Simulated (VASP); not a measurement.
**MoW6C8 (a cell with a defect): single point with PBEsol**

MoW6C8 (a cell with a defect):

```
Mo W C
1.0
     0.00000    0.00000   -5.65551
    -2.89848   -5.02031    0.00000
    -2.89848    5.02031    0.00000
Mo W C
1 6 8
Direct
  0.00000 0.50000 0.50000
  0.50000 0.50974 0.00487
  0.00000 0.49932 0.99966
  0.50000 0.99513 0.49026
  0.00000 0.00034 0.50068
  0.50000 0.99513 0.00487
  0.00000 0.00034 0.99966
  0.26314 0.16667 0.83333
  0.73686 0.16667 0.83333
  0.24016 0.15029 0.32514
  0.75984 0.15029 0.32514
  0.24016 0.67486 0.84971
  0.75984 0.67486 0.84971
  0.24016 0.67486 0.32514
  0.75984 0.67486 0.32514
```

The cell isn't the ideal one: Mo after trading places with the vacancy, charge +0, atoms relaxed.

```yaml
Program: VASP 6.6.1
Task: single point
Functional: PBEsol
Potentials_or_basis: VASP PAW PBE potentials, release 64 (Mo_sv, W_sv, C)
Cutoff: 520 eV
k_mesh: 4 × 5 × 5, shifted
Occupations: gaussian, width 0.1 eV
Spin: no spin polarisation
```

| Item | Value |
| --- | --- |
| Pressure | -3.6 GPa |
| Largest force | 0.041 eV/Å |
| Band gap on the k mesh | none (metal or under the smearing width) |

Forces on the atoms (eV/Å):
```
Mo   0.000  0.000  0.000
W    0.002  0.001  0.000
W    0.016  0.009  0.000
W   -0.002  0.001  0.000
W   -0.016  0.009  0.000
W    0.000 -0.003  0.000
W    0.000 -0.018  0.000
C    0.000  0.000  0.009
C    0.000  0.000 -0.009
C   -0.030 -0.017 -0.022
C   -0.030 -0.017  0.022
C    0.030 -0.017 -0.022
C    0.030 -0.017  0.022
C    0.000  0.035 -0.022
C    0.000  0.035  0.022
```

Stress tensor (GPa, compression positive):
```
-0.44  0.00  0.00
 0.00 -0.44  0.00
 0.00  0.00 -9.92
```

Levels at points of the mesh, in eV from the Fermi level:
| k point | band 62 | band 63 | band 64 | band 65 | band 66 | band 67 | band 68 | band 69 |
| --- | --- | --- | --- | --- | --- | --- | --- | --- |
| (0.12, 0.00, 0.00) | -0.63 | -0.63 | 0.15 | 0.52 | 0.65 | 0.65 | 1.28 | 1.28 |

Run time: 3 min on 1 thread of Intel(R) Xeon(R) 6975P-C (Granite Rapids) (shared host), peak memory 0.36 GiB.

Caveat: the PAW data sets were made with another functional, which shifts forces and pressure a little. The run has no spin-orbit coupling, so splittings on W are missing.
